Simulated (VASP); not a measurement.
# HfO2 (Fm-3m) in VASP: notebook

Runs on HfO2. Level: PBEsol. Tasks: single point.

Program: VASP 6.6.1. These are calculated values, not measurements. Logs are shortened: lines on timing, memory, paths and dates and some standing lists are left out, and cuts for length are marked.

**1. The structure**

Symmetry: Fm-3m, No. 225, cubic system. The conventional cell has a = 5.115 Å, b = 5.115 Å, c = 5.115 Å, α = 90.00°, β = 90.00°, γ = 90.00°. Hf (site symmetry m-3m) has 8 O at 2.21 Å as nearest neighbours. O (site symmetry -43m) is surrounded by 4 Hf at 2.21 Å.

Measurements of this composition are mostly on another form, of space group No. 14.

**2. Single point, PBEsol**

The input, INCAR:

```
ALGO = Normal
EDIFF = 1E-6
ENCUT = 520
GGA = PS
ISIF = 2
ISMEAR = 0
LASPH = True
LCHARG = False
LREAL = False
LWAVE = False
NBANDS = 18
NELM = 100
PREC = Accurate
SIGMA = 0.05
```

The input, KPOINTS:

```
k-points
0
Gamma
  8 8 8
```

The input, POSCAR:

```
HfO2
1.0
    0.0000000000      2.5575000000      2.5575000000
    2.5575000000      0.0000000000      2.5575000000
    2.5575000000      2.5575000000      0.0000000000
Hf O
1 2
Direct
    0.0000000000      0.0000000000      0.0000000000
    0.2500000000      0.2500000000      0.2500000000
    0.7500000000      0.7500000000      0.7500000000
```

Potentials or basis: VASP PAW PBE potentials, release 64 (Hf_pv, O).

Launch:

```sh
cat potpaw_PBE.64/Hf_pv/POTCAR potpaw_PBE.64/O/POTCAR > POTCAR
mpirun -np 1 vasp_std > vasp.out
```

OUTCAR:

```text
EDIFF = 1E-6
   ENCUT = 520
   GGA = PS
   ISIF = 2
   ISMEAR = 0
   LASPH = True
   LREAL = False
   NELM = 100
   PREC = Accurate

 ion  position               nearest neighbor table
   1  0.000  0.000  0.000-   3 2.21   3 2.21   3 2.21   2 2.21   3 2.21   2 2.21   2 2.21   2 2.21

   2  0.250  0.250  0.250-   1 2.21   1 2.21   1 2.21   1 2.21
   3  0.750  0.750  0.750-   1 2.21   1 2.21   1 2.21   1 2.21

  LATTYP: Found a face centered cubic cell.
 ALAT       =     5.1150000000

  Lattice vectors:

 A1 = (   0.0000000000,   2.5575000000,   2.5575000000)
 A2 = (   2.5575000000,   0.0000000000,   2.5575000000)
 A3 = (   2.5575000000,   2.5575000000,   0.0000000000)

Analysis of symmetry for initial positions (statically):
=====================================================================
 Subroutine PRICEL returns:
 Original cell was already a primitive cell.

 Routine SETGRP: Setting up the symmetry group for a
 face centered cubic supercell.

 Subroutine GETGRP returns: Found 48 space group operations
 (whereof 48 operations were pure point group operations)
 out of a pool of 48 trial point group operations.

The static configuration has the point symmetry O_h .

Analysis of symmetry for dynamics (positions and initial velocities):
=====================================================================
 Subroutine PRICEL returns:
 Original cell was already a primitive cell.

 Routine SETGRP: Setting up the symmetry group for a
 face centered cubic supercell.

 Subroutine GETGRP returns: Found 48 space group operations
 (whereof 48 operations were pure point group operations)
 out of a pool of 48 trial point group operations.

The dynamic configuration has the point symmetry O_h .

 Subroutine INISYM returns: Found 48 space group operations
 (whereof 48 operations are pure point group operations),
 and found     1 'primitive' translations

----------------------------------------------------------------------------------------

                                     Primitive cell

  volume of cell :      33.4562

  direct lattice vectors                    reciprocal lattice vectors
     0.000000000  2.557500000  2.557500000    -0.195503421  0.195503421  0.195503421
     2.557500000  0.000000000  2.557500000     0.195503421 -0.195503421  0.195503421
     2.557500000  2.557500000  0.000000000     0.195503421  0.195503421 -0.195503421

  length of vectors
     3.616851186  3.616851186  3.616851186     0.338621859  0.338621859  0.338621859

  position of ions in fractional coordinates (direct lattice)
     0.000000000  0.000000000  0.000000000
     0.250000000  0.250000000  0.250000000
     0.750000000  0.750000000  0.750000000

  ion indices of the primitive-cell ions
   primitive index   ion index
                 1           1
                 2           2
                 3           3

----------------------------------------------------------------------------------------

 KPOINTS: k-points

Automatic generation of k-mesh.
 Grid dimensions read from file:
 generate k-points for:    8    8    8

 Generating k-lattice:

  Cartesian coordinates                     Fractional coordinates (reciprocal lattice)
    -0.024437928  0.024437928  0.024437928     0.125000000  0.000000000  0.000000000
     0.024437928 -0.024437928  0.024437928     0.000000000  0.125000000  0.000000000
     0.024437928  0.024437928 -0.024437928     0.000000000  0.000000000  0.125000000

  Length of vectors
     0.042327732  0.042327732  0.042327732

  Shift w.r.t. Gamma in fractional coordinates (k-lattice)
     0.000000000  0.000000000  0.000000000

 Subroutine IBZKPT returns following result:
 ===========================================

 Found     29 irreducible k-points:

 Following reciprocal coordinates:
            Coordinates               Weight
  0.000000  0.000000  0.000000      1.000000
  0.125000  0.000000  0.000000      8.000000
  0.250000  0.000000  0.000000      8.000000
  0.375000  0.000000  0.000000      8.000000
  0.500000  0.000000  0.000000      4.000000
  0.125000  0.125000  0.000000      6.000000
[... 16 lines left out ...]
  0.500000  0.250000  0.125000     48.000000
 -0.375000  0.250000  0.125000     24.000000
 [... further k-points ...]
   k-points           NKPTS =     29   k-points in BZ     NKDIM =     29   number of bands    NBANDS=     18
   number of dos      NEDOS =    301   number of ions     NIONS =      3
   total plane-waves  NPLWV =  21952
   dimension x,y,z NGX =    28 NGY =   28 NGZ =   28
   dimension x,y,z NGXF=    56 NGYF=   56 NGZF=   56
   ions per type =               1   2
   NGX,Y,Z   is equivalent  to a cutoff of  12.87, 12.87, 12.87 a.u.
   NGXF,Y,Z  is equivalent  to a cutoff of  25.74, 25.74, 25.74 a.u.
 SYSTEM =  unknown system
   PREC   = accura    normal or accurate (medium, high low for compatibility)
   ISTART =      0    job   : 0-new  1-cont  2-samecut
   ICHARG =      2    charge: 1-file 2-atom 10-const
   ISPIN  =      1    spin polarized calculation?
   LNONCOLLINEAR =      F non collinear calculations
   LSORBIT =      F    spin-orbit coupling
   LASPH  =      T    aspherical Exc in radial PAW
   ENCUT  =  520.0 eV  38.22 Ry    6.18 a.u.   6.72  6.72  6.72*2*pi/ulx,y,z
   NELM   =    100;   NELMIN=  2; NELMDL= -5     # of ELM steps
   EDIFF  = 0.1E-05   stopping-criterion for ELM
   LREAL  =      F    real-space projection
   EDIFFG = 0.1E-04   stopping-criterion for IOM
   NSW    =      0    number of steps for IOM
   IBRION =     -1    ionic relax: 0-MD 1-quasi-New 2-CG
   NFREE  =      0    steps in history (QN), initial steepest desc. (CG)
   ISIF   =      2    stress and relaxation
   ISYM   =      2    0-nonsym 1-usesym 2-fastsym
   POTIM  = 0.5000    time-step for ionic-motion
   TEBEG  =    0.0;   TEEND  =   0.0 temperature during run
   PSTRESS=    0.0 pullay stress
   NELECT =      22.0000    total number of electrons
   NUPDOWN=      -1.0000    fix difference up-down
   EMIN   =  10.00;   EMAX   =-10.00  energy-range for DOS
   EFERMI =   0.00;   METHOD = LEGACY
   ISMEAR =     0;   SIGMA  =   0.05  broadening in eV -4-tet -1-fermi 0-gaus
   EFERMI_NEDOS =   21; number of points for ismear=-14 and -15
   IALGO  =     38    algorithm
   IMIX   =      4    mixing-type and parameters
     AMIX     =   0.40;   BMIX     =  1.00
     AMIX_MAG =   1.60;   BMIX_MAG =  1.00
  volume/ion in A,a.u.               =      11.15        75.26
  Fermi-wavevector in a.u.,A,eV,Ry     =   1.423607  2.690227 27.574337  2.026657
  Thomas-Fermi vector in A             =   2.544186
   LORBIT       =      0    0 simple, 1 ext, 2 COOP (PROOUT), +10 PAW based schemes
   GGA     = PS    functional components
   LHFCALC =     F    Hartree Fock is set to
   AEXX    =    0.0000 exact exchange contribution
   IVDW    =     0    specifies the selected vdW correction
   LEPSILON=     F    determine dielectric tensor
   LRPA    =     F    only Hartree local field effects (RPA)
 non-spin polarized calculation
 Gauss-broadening in eV      SIGMA  =   0.05
  energy-cutoff  :      520.00
  volume of cell :       33.46
 maximum number of plane-waves:       934
   NGX = 13   NGY = 13   NGZ = 13

 number of electron      21.9999993 magnetization

 Free energy of the ion-electron system (eV)
  ---------------------------------------------------
  ext. energy  EPLUGINS =         0.00000000
  ---------------------------------------------------
  free energy    TOTEN  =       -31.55857038 eV

  energy without entropy =      -31.55857038  energy(sigma->0) =      -31.55857038

 E-fermi :   4.1766     XC(G=0): -11.9636

 val. band max:        3.9063275463   @ k =   0.5000   0.5000   0.0000
 cond. band min:       7.5091541773   @ k =   0.5000   0.5000   0.0000
 fundamental gap:      3.6028266310
 Fermi energy:         4.1765607161

 k-point     1 :       0.0000    0.0000    0.0000
  band No.  band energies     occupation
      1     -25.8404      2.00000
      2     -25.8404      2.00000
      3     -25.8404      2.00000
      4     -14.6159      2.00000
      5     -11.6496      2.00000
      6      -1.3323      2.00000
[... 10 lines left out ...]
     17      13.9955      0.00000
     18      17.3126      0.00000

 k-point     2 :       0.1250    0.0000    0.0000
  band No.  band energies     occupation
      1     -25.9007      2.00000
      2     -25.8470      2.00000
      3     -25.8470      2.00000
      4     -14.4173      2.00000
      5     -11.8133      2.00000
      6      -1.1858      2.00000
[... 10 lines left out ...]
     17      13.7387      0.00000
     18      17.0858      0.00000

 k-point     3 :       0.2500    0.0000    0.0000
  band No.  band energies     occupation
      1     -26.0411      2.00000
      2     -25.8631      2.00000
      3     -25.8631      2.00000
      4     -13.9425      2.00000
      5     -12.1482      2.00000
      6      -0.8228      2.00000
[... 10 lines left out ...]
     17      13.2792      0.00000
     18      16.1143      0.00000

 k-point     4 :       0.3750    0.0000    0.0000
  band No.  band energies     occupation
      1     -26.1751      2.00000
      2     -25.8790      2.00000
      3     -25.8790      2.00000
      4     -13.5196      2.00000
      5     -12.3598      2.00000
      6      -0.4603      2.00000
[... 10 lines left out ...]
     17      13.1155      0.00000
     18      15.5935      0.00000

 k-point     5 :       0.5000    0.0000    0.0000
  band No.  band energies     occupation
      1     -26.2288      2.00000
      2     -25.8856      2.00000
      3     -25.8856      2.00000
      4     -13.3967      2.00000
      5     -12.3737      2.00000
      6      -0.3191      2.00000
[... 10 lines left out ...]
     17      12.9889      0.00000
     18      15.9153      0.00000

 k-point     6 :       0.1250    0.1250    0.0000
  band No.  band energies     occupation
      1     -25.9055      2.00000
      2     -25.8569      2.00000
      3     -25.8569      2.00000
      4     -14.3476      2.00000
      5     -11.8677      2.00000
      6      -1.1693      2.00000
[... 10 lines left out ...]
     17      13.6650      0.00000
     18      16.9656      0.00000

 k-point     7 :       0.2500    0.1250    0.0000
  band No.  band energies     occupation
      1     -26.0092      2.00000
      2     -25.8751      2.00000
      3     -25.8740      2.00000
      4     -13.9519      2.00000
      5     -12.1474      2.00000
      6      -0.8990      2.00000
[... 10 lines left out ...]
     17      13.3430      0.00000
     18      16.6018      0.00000

 k-point     8 :       0.3750    0.1250    0.0000
  band No.  band energies     occupation
      1     -26.1340      2.00000
      2     -25.9007      2.00000
      3     -25.8911      2.00000
      4     -13.4855      2.00000
      5     -12.4029      2.00000
      6      -0.5909      2.00000
[... 10 lines left out ...]
     17      13.6144      0.00000
     18      16.0106      0.00000
[... 229 lines left out ...]
     17      15.5719      0.00000
     18      17.1971      0.00000

 k-point    20 :      -0.3750    0.3750    0.0000
  band No.  band energies     occupation
      1     -26.1692      2.00000
      2     -26.0470      2.00000
      3     -25.9306      2.00000
      4     -12.8486      2.00000
      5     -12.6156      2.00000
      6      -1.8447      2.00000
[... 10 lines left out ...]
     17      16.1660      0.00000
     18      17.0488      0.00000

 k-point    21 :       0.5000    0.5000    0.0000
  band No.  band energies     occupation
      1     -26.2504      2.00000
      2     -25.9521      2.00000
      3     -25.9521      2.00000
      4     -12.8901      2.00000
      5     -12.5492      2.00000
      6      -2.4889      2.00000
[... 10 lines left out ...]
     17      16.6336      0.00000
     18      17.0420      0.00000

 k-point    22 :       0.3750    0.2500    0.1250
  band No.  band energies     occupation
      1     -26.0836      2.00000
      2     -25.9274      2.00000
      3     -25.8835      2.00000
      4     -13.5388      2.00000
      5     -12.3940      2.00000
      6      -0.8408      2.00000
[... 10 lines left out ...]
     17      13.4009      0.00000
     18      16.6487      0.00000

 k-point    23 :       0.5000    0.2500    0.1250
  band No.  band energies     occupation
      1     -26.1496      2.00000
      2     -25.9769      2.00000
      3     -25.9016      2.00000
      4     -13.1574      2.00000
      5     -12.5572      2.00000
      6      -0.8559      2.00000
[... 10 lines left out ...]
     17      14.3080      0.00000
     18      16.4646      0.00000

 k-point    24 :      -0.3750    0.2500    0.1250
  band No.  band energies     occupation
      1     -26.1756      2.00000
      2     -25.9965      2.00000
      3     -25.9106      2.00000
      4     -13.0614      2.00000
      5     -12.5469      2.00000
      6      -0.8632      2.00000
[... 10 lines left out ...]
     17      14.5436      0.00000
     18      16.4297      0.00000

 [... further k-points ...]
[... 5 lines left out ...]
  --------------------------------------------------------------------------------------
  -------------------------------------------------------------------------------------
  Total       -2.8286931     -2.8286931     -2.8286931      0.0000000      0.0000000     -0.0000000
  in kB     -135.4626268   -135.4626268   -135.4626268      0.0000000      0.0000000     -0.0000000
  external PRESSURE =    -135.4626268 kB  Pullay stress =       0.0000000 kB

 VOLUME and BASIS-vectors are now :
 -----------------------------------------------------------------------------
  energy-cutoff  :      520.00
  volume of cell :       33.46
      direct lattice vectors                 reciprocal lattice vectors
     0.000000000  2.557500000  2.557500000    -0.195503421  0.195503421  0.195503421
     2.557500000  0.000000000  2.557500000     0.195503421 -0.195503421  0.195503421
     2.557500000  2.557500000  0.000000000     0.195503421  0.195503421 -0.195503421

 POSITION                                       TOTAL-FORCE (eV/Angst)
 -----------------------------------------------------------------------------------
      0.00000      0.00000      0.00000        -0.000000      0.000000      0.000000
      1.27875      1.27875      1.27875         0.000000      0.000000     -0.000000
      3.83625      3.83625      3.83625        -0.000000     -0.000000      0.000000
 -----------------------------------------------------------------------------------
    total drift:                                0.000000      0.000000      0.000000

  FREE ENERGIE OF THE ION-ELECTRON SYSTEM (eV)
  ---------------------------------------------------
  free  energy   TOTEN  =       -31.5585703821 eV

  energy  without entropy=      -31.5585703821  energy(sigma->0) =      -31.55857038
```

It took 31 s on 1 thread of AMD EPYC, shared host; peak memory 0.13 GiB.

Results:

- Free energy: -31.5586 eV
- Pressure: -13.5 GPa
- Band gap on the k mesh: 3.60 eV, direct

Levels at points of the mesh, in eV from the valence-band top:
| k point | band 7 | band 8 | band 9 | band 10 | band 11 | band 12 | band 13 | band 14 | band 15 | band 16 |
| --- | --- | --- | --- | --- | --- | --- | --- | --- | --- | --- |
| (0.00, 0.00, 0.00) | -5.24 | -5.24 | -0.60 | -0.60 | -0.60 | 3.72 | 3.72 | 5.44 | 10.09 | 10.09 |
| (0.50, 0.00, 0.00) | -4.23 | -3.05 | -2.72 | -1.82 | -1.82 | 4.43 | 4.43 | 6.71 | 8.75 | 9.08 |
| (0.50, 0.50, 0.00) | -3.44 | -3.44 | -1.50 | -1.50 | 0.00 | 3.60 | 5.29 | 6.36 | 7.90 | 7.90 |

Caveat: the PAW data sets were made with another functional, which shifts forces and pressure a little; spin-orbit coupling is left out, which moves the levels of the heavy elements.

**3. Single point, PBEsol**

This run uses another cell than the first one, of 10.69 Å³/atom, 0.959 times its volume.

The input, INCAR:

```
SYSTEM = HfO2
PREC     = Accurate       ! precision mode
ENCUT    = 520            ! plane-wave cutoff, eV
EDIFF    = 1E-6           ! SCF threshold, eV
ISMEAR   = 0              ! smearing method
SIGMA    = 0.05           ! smearing width, eV
LREAL    = .FALSE.        ! projectors in reciprocal space
LASPH    = .TRUE.         ! aspherical terms in the spheres
NELM     = 100            ! most SCF steps
ALGO     = Fast           ! electronic algorithm
ISIF     = 2              ! what is computed and relaxed
LWAVE    = .FALSE.        ! write WAVECAR
LCHARG   = .TRUE.         ! write CHGCAR
GGA      = PS             ! functional
LELF     = .TRUE.         ! ELF
LVHAR    = .TRUE.       
NBANDS   = 18             ! bands
```

The input, KPOINTS:

```
Automatic mesh
0
G
  8 8 8
  0 0 0
```

The input, POSCAR:

```
HfO2
1.0
    0.0000000000      2.5217561629      2.5217561629
    2.5217561629      0.0000000000      2.5217561629
    2.5217561629      2.5217561629      0.0000000000
Hf O
1 2
Direct
    0.0000000000      0.0000000000      0.0000000000
    0.2500000000      0.2500000000      0.2500000000
    0.7500000000      0.7500000000      0.7500000000
```

Potentials or basis: VASP PAW PBE potentials, release 64 (Hf_pv, O).

Launch:

```sh
cat potpaw_PBE.64/Hf_pv/POTCAR potpaw_PBE.64/O/POTCAR > POTCAR
mpirun -np 1 vasp_std > vasp.out
```

OUTCAR:

```text
SYSTEM = HfO2
   PREC = Accurate
   ENCUT = 520
   EDIFF = 1E-6
   ISMEAR = 0
   LREAL = .FALSE.
   LASPH = .TRUE.
   NELM = 100
   ISIF = 2
   GGA = PS

 ion  position               nearest neighbor table
   1  0.000  0.000  0.000-   3 2.18   3 2.18   3 2.18   2 2.18   3 2.18   2 2.18   2 2.18   2 2.18

   2  0.250  0.250  0.250-   1 2.18   1 2.18   1 2.18   1 2.18
   3  0.750  0.750  0.750-   1 2.18   1 2.18   1 2.18   1 2.18

  LATTYP: Found a face centered cubic cell.
 ALAT       =     5.0435123258

  Lattice vectors:

[... 679 lines left out ...]
      6      -0.7120      2.00000
[... 10 lines left out ...]
     17      15.1751      0.00000
     18      17.4391      0.00000

 [... further k-points ...]
[... 5 lines left out ...]
  --------------------------------------------------------------------------------------
  -------------------------------------------------------------------------------------
  Total       -0.7369034     -0.7369034     -0.7369034      0.0000000      0.0000000      0.0000000
  in kB      -36.8113603    -36.8113603    -36.8113603      0.0000000      0.0000000      0.0000000
  external PRESSURE =     -36.8113603 kB  Pullay stress =       0.0000000 kB

 VOLUME and BASIS-vectors are now :
 -----------------------------------------------------------------------------
  energy-cutoff  :      520.00
  volume of cell :       32.07
      direct lattice vectors                 reciprocal lattice vectors
     0.000000000  2.521756163  2.521756163    -0.198274523  0.198274523  0.198274523
     2.521756163  0.000000000  2.521756163     0.198274523 -0.198274523  0.198274523
     2.521756163  2.521756163  0.000000000     0.198274523  0.198274523 -0.198274523

 POSITION                                       TOTAL-FORCE (eV/Angst)
 -----------------------------------------------------------------------------------
      0.00000      0.00000      0.00000         0.000000      0.000000      0.000000
      1.26088      1.26088      1.26088         0.000000      0.000000     -0.000000
      3.78263      3.78263      3.78263        -0.000000     -0.000000     -0.000000
 -----------------------------------------------------------------------------------
    total drift:                                0.000000      0.000000      0.000000

  FREE ENERGIE OF THE ION-ELECTRON SYSTEM (eV)
  ---------------------------------------------------
  free  energy   TOTEN  =       -31.6325343334 eV

  energy  without entropy=      -31.6325343334  energy(sigma->0) =      -31.63253433
```

Wall time 40 s (1 thread of AMD EPYC, shared host); peak memory 0.13 GiB.

Results:

```
Free energy            : -31.6325 eV
Pressure               : -3.7 GPa
Band gap on the k mesh : 3.71 eV, direct
```

Caveat: the PAW data sets were made with another functional, which shifts forces and pressure a little; spin-orbit coupling is left out, which moves the levels of the heavy elements.
